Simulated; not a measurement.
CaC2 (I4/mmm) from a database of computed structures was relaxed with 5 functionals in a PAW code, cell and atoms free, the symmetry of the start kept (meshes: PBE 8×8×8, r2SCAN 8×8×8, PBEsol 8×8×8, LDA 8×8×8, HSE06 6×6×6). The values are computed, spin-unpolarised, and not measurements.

The LDA result:
```
CELL_PARAMETERS angstrom
-1.87906 1.87906 3.13863
1.87906 -1.87906 3.13863
1.87906 1.87906 -3.13863
ATOMIC_POSITIONS crystal
Ca 0.00000 0.00000 0.00000
C 0.59968 0.59968 0.00000
C 0.40032 0.40032 0.00000
```

Space group I4/mmm (No. 139), tetragonal; conventional cell a = 3.758 Å, c = 6.277 Å, 14.78 Å³ an atom. Ca has 10 C at 2.51–2.73 Å; C has 1 C at 1.25 Å and 5 Ca at 2.51–2.73 Å.

Task: How does the cell change with r2SCAN?

Result: a = 3.867 Å, c = 6.393 Å; the volume differs by +7.8 % from LDA's. Ca is surrounded by 10 C at 2.57–2.80 Å; C is surrounded by 1 C at 1.25 Å and 5 Ca at 2.57–2.80 Å.

Task: How does the cell change with HSE06?

Result: a = 3.879 Å, c = 6.384 Å; the volume differs by +8.4 % from LDA's. Ca is surrounded by 10 C at 2.57–2.81 Å; C is surrounded by 1 C at 1.25 Å and 5 Ca at 2.57–2.81 Å.

Task: Held at the r2SCAN cell, what mean stress does LDA find, and does its sign point to its own minimum?

Result: Yes. LDA -4.10 GPa, and its relaxed volume is -7.2 % from r2SCAN's. Compression counts positive, so a positive stress asks for a larger cell.

Wall times with 3 atoms in the input: LDA single point, 1.7 s; PBE band structure, 2.1 s; PBE relaxation, 4.3 s; PBEsol relaxation, 6.7 s; LDA relaxation, 7.8 s; r2SCAN relaxation, 9.5 s; HSE06 relaxation, 65 s. They ran on 2 threads of Arm Neoverse V2. This isn't a like-for-like benchmark. The hosts were shared, so the times are rough. The program was a development build.
